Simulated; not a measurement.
What strain does to Rb3Sb (Fm-3m)

Rb3Sb (Fm-3m) from a database structure, relaxed with r2SCAN. It is cubic, Fm-3m (No. 225); a = 8.836 Å in the conventional setting, 43.11 Å³ an atom. Rb is surrounded by 8 Rb at 3.83 Å and 6 Sb at 4.42 Å; Rb is surrounded by 4 Sb at 3.83 Å and 4 Rb at 3.83 Å; Sb is surrounded by 14 Rb at 3.83–4.42 Å.

The axes x, y and z are those of this cell:
```xyz
4
Lattice="0.0000 4.4179 4.4179 4.4179 0.0000 4.4179 4.4179 4.4179 0.0000" Properties=species:S:1:pos:R:3 pbc="T T T"
Rb    0.0000    0.0000    0.0000
Rb    6.6269    6.6269    6.6269
Rb    2.2090    2.2090    2.2090
Sb    4.4179    4.4179    4.4179
```

Unstrained: The PBE gap is indirect, 0.533 eV (X to Γ), below the direct gap of 0.700 eV at Γ. r2SCAN gives an indirect gap of 1.049 eV, from X to Γ; the least direct gap is 1.213 eV at Γ. With HSE06 the valence top lies at X and the conduction bottom at Γ, 1.108 eV higher; the smallest vertical gap, at Γ, is 1.258 eV. Meshes: PBE 6×6×6, r2SCAN 6×6×6, HSE06 4×4×4. Strains are changes of length per length, and xy shears are angles. After each strain the atoms were relaxed again with r2SCAN in this cell and within any symmetry left, so distortions that break it or need a larger cell weren't tested; points keep the names that they have in the unstrained zone. No spin polarisation and no zero-point or thermal motion.

Changes of the least gap in eV (an overlap counts as a negative gap):
```
                                      strain  volume change (%)  space group     PBE  r2SCAN   HSE06  energy rise, r2SCAN (meV/atom)
                    uniaxial +5.41 % along y               +5.4       I4/mmm  -0.192  -0.218  -0.229                             5.2
           isotropic +0.41 % on every length               +1.2        Fm-3m  -0.033  -0.038  -0.041                             0.2
                    uniaxial -3.34 % along x               -3.3       I4/mmm  +0.072  +0.084  +0.095                             2.8
xy shear, engineering strain (angle) -4.02 %                0.0         Immm  -0.044  -0.047  -0.045                             2.8
```

Uniaxial +5.41 % along y, other directions held. HSE06: the gap goes from 1.108 to 0.879 eV (-0.229 eV). Stress change with r2SCAN, compression positive: xx -0.54, yy -0.74, zz -0.54 GPa.

Isotropic +0.41 % on every length. HSE06: the gap goes from 1.108 to 1.067 eV (-0.041 eV). Stress change with r2SCAN, compression positive: xx -0.16, yy -0.16, zz -0.16 GPa. For HSE06, dE_g/d ln V = -3.3 eV over this step.

Uniaxial -3.34 % along x, other directions held. HSE06: the gap goes from 1.108 to 1.203 eV (+0.095 eV). Stress change with r2SCAN, compression positive: xx +0.59, yy +0.43, zz +0.43 GPa.

Xy shear, engineering strain (angle) -4.02 %. HSE06: the gap goes from 1.108 to 1.063 eV (-0.045 eV); the X points, equivalent before, split by 41 meV, and the valence top lies at those like (1/2, 1/2, 0). Stress change with r2SCAN, compression positive: xx +0.03, yy +0.03, zz +0.03, xy +0.52 GPa.

Spin-orbit coupling is left out, which matters wherever the heavy atoms make up the band edges.

The meshes of the hybrids are coarse, so their gaps aren't converged to the digits shown.

Wall-clock times with 4 atoms in the input: PBE single point (5 runs), 2.4 to 6.2 s each; r2SCAN single point (5 runs), 6.5 to 12 s each; HSE06 single point (5 runs), 86 s to 1.8 min each. They ran on 4 threads of Arm Neoverse V1. Launch command: `dft run input.yaml --threads 4 --pin off --max-ram 4608MiB --backend cpu --events-out ev --progress --plain --runs-dir out`. This isn't a like-for-like benchmark. The hosts were shared with other jobs. The program was a development build.
